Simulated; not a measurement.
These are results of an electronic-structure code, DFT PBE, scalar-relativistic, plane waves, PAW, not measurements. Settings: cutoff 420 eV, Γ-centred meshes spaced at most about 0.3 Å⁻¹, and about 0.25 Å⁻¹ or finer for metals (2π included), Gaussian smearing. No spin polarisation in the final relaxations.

These are static total energies at zero pressure.

Compare these two cells of Ge2Mo, each relaxed at this level.

A.

```xyz
6
Lattice="4.4260 0.0000 0.0000 0.0000 4.4260 0.0000 0.0000 0.0000 5.4752" Properties=species:S:1:pos:R:3 pbc="T T T"
Ge    2.2130    2.2130    3.9934
Ge    0.0000    0.0000    3.9934
Ge    0.0000    0.0000    1.4818
Ge    2.2130    2.2130    1.4818
Mo    2.2130    0.0000    5.3449
Mo    0.0000    2.2130    0.1303
```

B.

```xyz
12
Lattice="6.4011 0.0000 0.0000 0.0000 3.4774 0.0000 0.0000 0.0000 8.6381" Properties=species:S:1:pos:R:3 pbc="T T T"
Ge    5.5306    0.8693    4.6726
Ge    4.0710    2.6080    0.3535
Ge    2.3300    0.8693    8.2846
Ge    0.8705    2.6080    3.9656
Ge    6.0091    0.8693    1.1467
Ge    3.5925    2.6080    5.4657
Ge    2.8086    0.8693    3.1724
Ge    0.3920    2.6080    7.4915
Mo    1.5966    0.8693    5.7970
Mo    1.6039    2.6080    1.4779
Mo    4.7971    0.8693    7.1602
Mo    4.8045    2.6080    2.8411
```

Question: Which is lower in energy, and by how much?

Answer: B is lower, by 229 meV/atom. A has space group P4/nmm (No. 129), 17.9 Å³/atom and no gap on its mesh; B has space group Pnma (No. 62), 16.0 Å³/atom and no gap. Counting Ge atoms around Mo (those within 1.25 times the shortest such distance or 1.15 times the sum of covalent radii), A has Mo 8 and B has Mo 9. A holds Ge–Ge pairs (shortest 2.51 Å); B holds Ge–Ge chains (shortest 2.56 Å). The denser one is the lower, and pressure would at first widen the difference. Origin: A was invented; B is a cell as deposited in COD, relaxed.

The zero gap of Pnma may come from the functional, which often closes small gaps, or the cell may be a true semimetal. Cells relaxed within their symmetry can be saddle points.

Of two of the runs behind this (PBE cell relaxation; inputs of 6 to 12 atoms), the shorter took 1.8 min of wall time and the longer 18 min, on one thread of AMD EPYC 7R43 (Zen 3). Launch command: `dft run input.yaml --threads 1 --pin off --max-ram 2560MiB --backend cpu --events-out ev --progress --plain --runs-dir out`. The hosts were shared with other jobs. The program was a development build.
